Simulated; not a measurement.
# Several inputs for Li₈HfO₆

Cell: a computed structure from the Materials Project (it need not be an observed phase), atoms as given.

```cif
data_Li8HfO6
_symmetry_space_group_name_H-M 'R-3:H'
_symmetry_Int_Tables_number 148
_cell_length_a 5.4315
_cell_length_b 5.4315
_cell_length_c 15.2872
_cell_angle_alpha 90.000
_cell_angle_beta 90.000
_cell_angle_gamma 120.000
loop_
_atom_site_label
_atom_site_type_symbol
_atom_site_symmetry_multiplicity
_atom_site_Wyckoff_symbol
_atom_site_fract_x
_atom_site_fract_y
_atom_site_fract_z
Li1 Li 18 f 0.9588 0.6482 0.5451
Li4 Li 6 c 0.0000 0.0000 0.6555
Hf Hf 3 a 0.0000 0.0000 0.0000
O O 18 f 0.9713 0.6492 0.4144
```

One atom of each set is listed; the run and its k-mesh use a cell of 15 atoms with edges of 5.98, 5.98, 5.98 Å.

Reference run. Method: Kohn–Sham DFT, PBE, plane waves and PAW, scalar-relativistic, 420 eV cutoff, Γ-centred 5×5×5 k-points, Fermi–Dirac smearing 0.02 eV.

It gives V_zz (10²¹ V/m²) Hf -5.57 (η 0.00), O -1.04 (η 0.69), Li1 -0.13 (η 0.13), among others. Each of these runs changes the input as listed (caps on SCF iterations aside):

A. total_charge: not typed → -1; scf.occupations.method: fermi_dirac → cold; scf.occupations.width: 0.02 → 0.3
B. scf.n_extra_bands: not typed → 2

(1) Which of these changes matter for the gradients?

## Answers

(1) 

```csv
run,Hf V_zz (η),O V_zz (η),Li1 V_zz (η),"largest change of a gradient tensor, all atoms",note
A,1.60 (0.00),-1.22 (0.78),-0.11 (0.27),7.16,converged; cell charge -1 on a uniform background; no gap left; odd number of electrons without spin polarisation
B,-5.57 (0.00),-1.04 (0.69),-0.13 (0.13),0.00,converged
```

Run A moves them most, on Hf (V_zz from -5.57 to 1.60).

Run A changes total_charge, scf.occupations together, so the table can't tell their shares apart.

On the reference run: At this cell the principal stresses reach 5 GPa in size with PBE, which can matter for small gradients. The largest force is 0.3 eV/Å, so the atoms aren't at the calculated equilibrium and relaxing them would move these values. Without spin–orbit coupling the gradients at and beside Hf can be off by some per cent, at some sites by more. With these PAW files V_zz is typically within 2 to 3 % of all-electron values, but misses above 10 % occur on Li.

Cost: 3 timed runs behind this (inputs of 15 atoms) needed 12 to 16 s of wall time each, on one thread of Arm Neoverse V2. Launch command: `dft run input.yaml --threads 1 --pin off --max-ram 2560MiB --backend cpu --events-out ev --progress --plain --runs-dir out`. The hosts were shared, and the program was a development build.
